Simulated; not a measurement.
## Deforming LaAs

```
La As
1.0
     0.00000    3.09908    3.09908
     3.09908    0.00000    3.09908
     3.09908    3.09908    0.00000
La As
1 1
Direct
  0.00000 0.00000 0.00000
  0.50000 0.50000 0.50000
```

Atoms are numbered in the order listed.

Conventional cell: a = 6.198 Å, b = 6.198 Å, c = 6.198 Å, α = 90.00°, β = 90.00°, γ = 90.00°. La (atom 1) has 6 As at 3.10 Å as nearest neighbours. As (atom 2) has 6 La at 3.10 Å as nearest neighbours.

The cell is the one relaxed in the Materials Project (mp-708), not relaxed further here; entries there can be hypothetical.

No spin–orbit coupling, which matters for the heavy atoms here.

These are results of an electronic-structure code, DFT, PBEsol, all-electron PAW with datasets made for the crystal, scalar-relativistic, not measurements.

Settings: a Γ-centred 10×10×10 k mesh, Fermi–Dirac smearing of 0.05 eV, cutoff 300 eV (chosen by the program for this cell), no spin polarisation.

The unchanged cell is at -2.77 GPa.

In a metal, stresses and small energies carry noise from the k mesh.

x, y and z are the Cartesian axes of the cell as listed; fractional coordinates follow a strain, and an engineering shear is twice the off-diagonal strain component.

(1) One change gave: energy change +3 meV/atom; stress change (xx, yy, zz, yz, xz, xy) -0.01, -0.01, -0.01, 0.56, 0.56, 0.56 GPa, compression positive. Which change was it?
A. z strained by -2 % at fixed volume
B. equal xy, yz and zx engineering shear strains of -2 %
C. atom 1 (La) moved by (0.0000, 0.0000, 0.0800) Å

Results:

(1) B. For z strained by -2 % at fixed volume: energy change +7 meV/atom; stress change (xx, yy, zz, yz, xz, xy) -1.12, -1.12, 2.68, 0.00, 0.00, 0.00 GPa, compression positive. For atom 1 (La) moved by (0.0000, 0.0000, 0.0800) Å: energy change +4 meV/atom; stress change (xx, yy, zz, yz, xz, xy) -0.06, -0.06, 0.39, 0.00, 0.00, 0.00 GPa, compression positive; change of the force on La1 (0.000, 0.000, -0.201) eV/Å.

Run times: 4 timed runs behind this (inputs of 2 atoms) took 16 to 53 s of wall time each, on one thread (processor not recorded). Launch command of the longest: `dft run input.yaml --threads 1 --pin off --max-ram 2048MiB --backend cpu --events-out ev --progress --plain --runs-dir out`. The program was a development build.
